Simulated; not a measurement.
## How the field gradients follow the size of the cell in Co3W

Reference cell: a structure deposited in the COD, ions relaxed with PBE at fixed cell.

Space group P6_3/mmc (No. 194); a = 5.1200, c = 4.1200 Å, γ = 120.00°.

```
site  Wyckoff  site symmetry       x       y       z
  Co       6h            mm2  0.8377  0.6755  0.2500
   W       2c           -6m2  0.3333  0.6667  0.2500
```

One atom of each set is listed.

Level of theory: DFT, PBE, plane waves and PAW, scalar-relativistic, collinear spin, 420 eV cutoff, Γ-centred 11×11×11 k-points, Fermi–Dirac smearing 0.05 eV. Start moments as typed (μB): 2 on each Co, none on the rest.

The cell is scaled uniformly, and the ions relax again at each size.

```json
{"V/V₀": "0.94", "Co V_zz (η)": "-1.50 (0.01)", "W V_zz (η)": "-4.11 (0.00)"}
{"V/V₀": "0.96", "Co V_zz (η)": "-1.46 (0.03)", "W V_zz (η)": "-3.98 (0.00)"}
{"V/V₀": "0.98", "Co V_zz (η)": "-1.40 (0.04)", "W V_zz (η)": "-3.87 (0.00)"}
{"V/V₀": "1.00", "Co V_zz (η)": "?", "W V_zz (η)": "?"}
{"V/V₀": "1.02", "Co V_zz (η)": "-1.33 (0.08)", "W V_zz (η)": "-3.70 (0.00)"}
{"V/V₀": "1.04", "Co V_zz (η)": "-1.29 (0.09)", "W V_zz (η)": "-3.63 (0.00)"}
{"V/V₀": "1.06", "Co V_zz (η)": "-1.28 (0.08)", "W V_zz (η)": "-3.71 (0.00)"}
```

Q: Fill in the row for V/V₀ = 1.00 (V_zz in 10²¹ V/m²).

A: Co: -1.36 (0.05), W: -3.82 (0.00). Worked for Co: a power law through the other 6 rows, |V_zz| = 1.37 × (V/V₀)^-1.40, gives 1.37 at V/V₀ = 1.00, against 1.36 from the run (+0.6 %). Logarithmic slopes d ln|V_zz|/d ln V over the series, for the sites that change steadily: Co -1.4. Point charges on a uniformly scaled lattice would give −1; atoms that shift within the cell as it changes, and charge that moves in the bonds, make the difference.

On W the rows don't lie on one smooth curve; each relaxation stops at forces of about 0.02 eV/Å, which can cause such scatter.

The run finds no gap above 0.1 eV (a metal, or nearly one), so the gradients can move by 10 % or more with the k-mesh. Without spin–orbit coupling the gradients at and beside W can be off by some per cent, at some sites by more. With these PAW files V_zz is typically within 2 to 3 % of all-electron values, but misses above 10 % occur on Co. The run lost most of its start moments on Co; a state with other moments may lie lower. The magnetic order is the one that the run reached from its start moments, not necessarily the measured one (the real compound may not order at all).

Time and hardware: 7 timed runs behind this (inputs of 8 atoms) needed 2.2 to 4 min of wall time each (median 3.3 min), on one thread of Intel Xeon 6975P-C (Granite Rapids). Launch command: `dft run input.yaml --threads 1 --pin off --max-ram 3072MiB --backend cpu --events-out ev --progress --plain --runs-dir out`. The hosts were shared, and the program was a development build.
